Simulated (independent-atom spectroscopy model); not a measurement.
## Ion backscattering of Pd₃Pb₂Se₂

Material: Pd₃Pb₂Se₂, density 9.68 g/cm³ (from a DFT-relaxed cell). Simulated ion backscattering from a thin film (Rutherford cross sections with L'Ecuyer screening, mean atomic weights, no energy loss or resonances); ideal resolution, and atoms about as light as the ion give no peak.

Conditions: 0.1 MeV ¹H ions, scattering angle 150°.

| energy (keV) | assignment | relative intensity | kinematic factor | cross section (b/sr) |
| --- | --- | --- | --- | --- |
| 95.4 | Se | 19.7 | 0.9535 | 163 |
| 96.5 | Pd | 52.6 | 0.9653 | 289 |
| 98.2 | Pb | 100.0 | 0.9820 | 825 |

Question: How do the shares of the listed intensity compare with the atomic fractions?

Answer: Pb: 58.0 % of the intensity, 28.6 % of the atoms; Pd: 30.5 % of the intensity, 42.9 % of the atoms; Se: 11.4 % of the intensity, 28.6 % of the atoms. The Rutherford cross section grows roughly as Z².
